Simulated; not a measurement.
Frozen normal mode in ZrO2

Method: DFT r2SCAN, scalar-relativistic, plane waves, PAW. Settings: plane waves to 500 eV, k-mesh 8×8×8 (Γ-centred), Gaussian smearing 0.05 eV. No spin polarisation. Energies are free energies at this smearing, counted from the undisturbed cell; pressure is positive in compression.

The undisturbed cell (relaxed at this level; this fluorite-type form isn't the usual structure):

```
Zr O
1.0
     0.00000    2.54472    2.54472
     2.54472    0.00000    2.54472
     2.54472    2.54472    0.00000
Zr O
1 2
Direct
  0.00000 0.00000 0.00000
  0.25000 0.25000 0.25000
  0.75000 0.75000 0.75000
```

A zone-centre mode of this cell is frozen in: each atom moves by x times its row below, so x is the largest displacement.
```
atom ux uy uz
 Zr1   0.000   0.000   0.000
  O2  -0.577  -0.577  -0.577
  O3   0.577   0.577   0.577
```

```csv
x (Å),ΔE (meV/cell),force along the mode (eV/Å),pressure (GPa),gap on the mesh (eV)
-0.3000,1374.9,8.00,14.5,3.43
-0.2250,822.5,?,?,3.71
-0.1500,387.7,4.87,4.2,3.81
-0.0750,?,?,1.1,3.87
0.0000,0.0,0.00,0.0,3.89
0.0750,115.7,-3.18,1.3,3.87
0.1500,492.5,-6.98,5.5,3.80
0.2250,1179.8,-11.47,13.2,3.70
0.2625,?,-14.00,?,3.64
0.3000,2232.0,-16.71,25.0,3.44
```

Question: Give the withheld values.

Answer: force along the mode (eV/Å) at x (Å) = -0.2250: 6.66; pressure (GPa) at x (Å) = -0.2250: 8.9; ΔE (meV/cell) at x (Å) = -0.0750: 102.7; force along the mode (eV/Å) at x (Å) = -0.0750: 2.66; ΔE (meV/cell) at x (Å) = 0.2625: 1656.8; pressure (GPa) at x (Å) = 0.2625: 18.5.

Timing: 10 of the runs behind this (r2SCAN single point; inputs of 3 atoms) took 3.2 to 7.4 s of wall time each (median 5.7 s), on 2 threads of Intel Xeon at 2.5 GHz (Skylake/Cascade Lake). Launch command: `dft run input.yaml --threads 2 --pin off --max-ram 5120MiB --backend cpu --events-out ev --progress --plain --runs-dir out`. The hosts were shared with other jobs. The program was a development build.
